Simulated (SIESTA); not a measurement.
Crystal: BaC2.

```
Ba C
1.0
     2.61882    1.51197    2.48595
    -2.61882    1.51197    2.48595
     0.00000   -3.02395    2.48595
Ba C
1 2
Cartesian
  0.0000 0.0000 0.0000
  0.0000 0.0000 3.0955
  0.0000 0.0000 4.3624
```

The cell comes from a database or a generator and needn't be the stable form of this composition.

```yaml
Program: SIESTA 5.4.2
Task: relaxation of cell and atoms
Functional: vdW-DF-cx
Potentials_or_basis: PseudoDojo 0.4 standard (PBE files)
Basis: DZP (energy shift 0.003 Ry; two zetas on semicore shells; d shell added on Ba)
Grid_cutoff: 500 Ry
Energy_shift: 0.003 Ry
k_mesh: 7 × 7 × 7
Occupations: fermi-dirac, width 0.05 eV
Spin: no spin polarisation
```

At the start: pressure 1.3 GPa; volume 19.69 Å³/atom.

Problem. Where does the relaxation end?

Solution. Over 13 steps the energy falls by 22.5 meV/atom and the volume is 18.96 Å³/atom (-3.7 %); space group R-3m (No. 166, to 0.05 Å).

Step by step:
```
step  energy change (eV)  largest force (eV/Å)  pressure (GPa)  volume (Å³)
   1              0.0000                2.9518            1.29        59.06
   2              0.0351                3.1417           -5.26        59.19
   3             -0.0542                0.4046           -2.07        58.93
   4             -0.0573                0.1151           -1.36        58.72
   5             -0.0595                0.2176           -1.03        58.46
   6             -0.0660                0.2519            0.14        57.13
   7             -0.0667                0.0785            0.18        56.88
   8             -0.0669                0.0199            0.07        56.87
   9             -0.0670                0.0622            0.02        56.87
  10             -0.0672                0.1107           -0.07        56.88
  11             -0.0673                0.0927           -0.09        56.89
  12             -0.0674                0.0331           -0.04        56.89
  13             -0.0674                0.0045           -0.01        56.89
```

Final structure:
```xyz
3
Lattice="2.5715 1.4846 2.4837 -2.5715 1.4846 2.4837 0.0000 -2.9693 2.4837" Properties=species:S:1:pos:R:3 pbc="T T T"
Ba    0.0000    0.0000    0.0000
C     0.0000    0.0000    3.0739
C     0.0000    0.0000    4.3771
```

Caveat: this set's barium file shifts pressures by up to 1 GPa against other sets; the potentials were made for another functional, which shifts forces and pressure; the basis of atomic orbitals isn't converged, which shifts pressures, moduli and gaps.

Run time: the vdW-DF-cx cell relaxation behind this (3 atoms in its input) needed 8.2 min on one thread of Arm Neoverse V1. The host was shared with other jobs.
